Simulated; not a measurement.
# SrRh₂ (Fd-3m)

These are results of DFT r2SCAN, scalar-relativistic, plane waves, PAW, not measurements.

Settings: cutoff 500 eV, Γ-centred mesh 8×8×8 on the computed 6-atom cell, Gaussian smearing of 0.10 eV; no spin polarisation.

The structure is relaxed at this level of theory with its symmetry kept. Whether it is the stable form of this composition wasn't checked.

```
Sr Rh
1.0
     0.00000    3.84511    3.84511
     3.84511    0.00000    3.84511
     3.84511    3.84511    0.00000
Sr Rh
2 4
Direct
  0.50000 0.50000 0.50000
  0.75000 0.75000 0.75000
  0.12500 0.12500 0.12500
  0.62500 0.12500 0.12500
  0.12500 0.12500 0.62500
  0.12500 0.62500 0.12500
```

```
Space group                                                       : Fd-3m (No. 227)
Volume per atom                                                   : 18.95 Å³
Formation energy from the elements' standard states (uncorrected) : -0.276 eV/atom
Generalised Kohn–Sham band gap                                    : none (metal)
Density of states at the Fermi level                              : 9.40 states/eV per cell
Löwdin character within 0.5 eV of the Fermi level                 : Rh 4d 89 %
Bulk modulus                                                      : 119 GPa
Its pressure derivative                                           : 4.7
Bader charges (e)                                                 : Sr (2 in the cell) 1.29, Rh (4 in the cell) -0.64
```

Cost: 6 runs of about 2.7 core-minutes in all, on Intel Xeon 6975P-C (Granite Rapids) (shared hosts).